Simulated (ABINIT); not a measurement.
MnIr:

```
CELL_PARAMETERS angstrom
2.72590 0.00000 0.00000
0.00000 2.72590 0.00000
0.00000 0.00000 3.64300
ATOMIC_POSITIONS crystal
Ir 0.00000 0.00000 0.00000
Mn 0.50000 0.50000 0.50000
```

Base run:

| Property | Result |
| --- | --- |
| Program | ABINIT 10.8.3 (patched build) |
| Functional | PBE |
| Potentials or basis | JTH PAW PBE v2.0 |
| Cutoff | 707 eV |
| k mesh | 8 × 8 × 6 |
| Occupations | fermi-dirac, width 0.05 eV |
| Spin | collinear spin, ferrimagnetic start |
| Starting moments | [0.6, -2.0] μB |

Its results: band gap on the k mesh none (metal or under the smearing width); pressure -10.8 GPa; net moment -1.46 μB per cell.

Task: The run is repeated on the same cell with these changes: spin from collinear spin, ferrimagnetic start to collinear spin, random start; moments at the start from [0.6, -2.0] to [-0.63, -1.09]. What comes out?

Result: Band gap on the k mesh none (metal or under the smearing width); pressure -16.9 GPa; net moment 0.00 μB per cell.

Caveats: small starting moments can end in a higher magnetic state in this program.

Timing: of two timed runs behind this (PBE single point; inputs of 2 atoms), the shorter took 2.4 min of wall time and the longer 2.7 min, on one thread of Arm Neoverse V1. Launch command: `abinit run.abi > log 2>&1`. The hosts were shared, so the times are rough.
